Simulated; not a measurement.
# Ti$_{3}$Au under strains and displacements

The calculation used DFT PBE, scalar-relativistic, plane waves, PAW.

Plane waves to 420 eV, a k mesh through Γ of 10×10×10 on the computed 4-atom cell and Gaussian smearing (0.10 eV); no spin polarisation.

Reference cell:

```
Ti Au
1.0
     4.14700    0.00000    0.00000
     0.00000    4.14700    0.00000
     0.00000    0.00000    4.14700
Ti Au
3 1
Direct
  0.00000 0.50000 0.50000
  0.50000 0.00000 0.50000
  0.50000 0.50000 0.00000
  0.00000 0.00000 0.00000
```

Each variant moves atoms of this cell by the vectors given, if any (Å), and then applies a symmetric strain (tensor components, Cartesian axes). The reference cell isn't relaxed at this level. Energies are per atom at zero smearing, counted from the lowest variant. Pressure is positive in compression.

1. strain (xx yy zz yz xz xy, %) -1.65 -1.65 -1.65 0.00 0.00 0.00
2. strain (xx yy zz yz xz xy, %) -1.07 -1.07 -1.07 0.00 0.00 0.00
3. strain (xx yy zz yz xz xy, %) 2.71 2.71 2.71 0.00 0.00 0.00

```tsv
variant	ΔE (meV/atom)	P (GPa)	space group
1	0.0	-0.56	Pm-3m
2	3.3	-2.75	Pm-3m
3	114.6	-13.28	Pm-3m
```

Spin–orbit coupling is left out, which can shift energies with elements as heavy as these.

Cost: 3 timed runs behind this (PBE single point; inputs of 4 atoms) took 3.4 to 4.5 s of wall time each, on one thread (processor not recorded). Launch command: `dft run input.yaml --threads 1 --pin off --max-ram 1331MiB --backend cpu --events-out ev --progress --plain --runs-dir out`. The program was a development build.
